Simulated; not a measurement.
Crystal: TiAg.

```
CELL_PARAMETERS angstrom
2.90381 0.00000 0.00000
0.00000 2.90381 0.00000
0.00000 0.00000 8.13270
ATOMIC_POSITIONS crystal
Ag 0.50000 0.00000 0.62675
Ag 0.00000 0.50000 0.37325
Ti 0.50000 0.00000 0.11651
Ti 0.00000 0.50000 0.88349
```

The cell comes from a database or a generator and needn't be the stable form of this composition.

| Quantity | Value |
| --- | --- |
| Program | unnamed code |
| Task | relaxation of cell and atoms |
| Functional | LDA |
| Potentials or basis | built-in PAW |
| Cutoff | 420 eV (not typed: the program's choice for these potentials) |
| k mesh | 9 × 9 × 4 |
| Occupations | fermi-dirac, width 0.05 eV |
| Spin | no spin polarisation |

At the start: volume 17.14 Å³/atom.

Task: How do energy, volume and symmetry change on relaxing?

Result: It ends after 5 steps and the volume is 16.01 Å³/atom (-6.6 %); space group P4/nmm (No. 129, to 0.05 Å).

The path:
```csv
step,energy change (eV),largest force (eV/Å),volume (Å³)
1,0.0000,0.1503,68.58
2,-0.1207,0.0066,64.63
3,-0.1233,0.0025,64.05
4,-0.1233,0.0012,64.03
5,-0.1226,0.0011,64.03
```

Final structure:
```
Ag Ti
1.0
     2.82998    0.00000    0.00000
     0.00000    2.82998    0.00000
     0.00000    0.00000    7.99437
Ag Ti
2 2
Direct
  0.50000 0.00000 0.62714
  0.00000 0.50000 0.37286
  0.50000 0.00000 0.11634
  0.00000 0.50000 0.88366
```

Caveat: the plane-wave basis is chosen anew once the cell has moved, so the energies of steps on either side of that aren't comparable; the PAW data sets come from PBE, with cores solved anew for the run's functional, which leaves a small shift of forces and pressure.

Timing: the LDA cell relaxation behind this (4 atoms in its input) needed 15 s of wall time on 2 threads of Arm Neoverse V2, with a peak memory of 0.4 GiB. The command was `dft run input.yaml --threads 2 --pin off --max-ram 5632MiB --backend cpu --events-out ev --progress --plain --runs-dir out`. The host was shared, and the program was a development build.
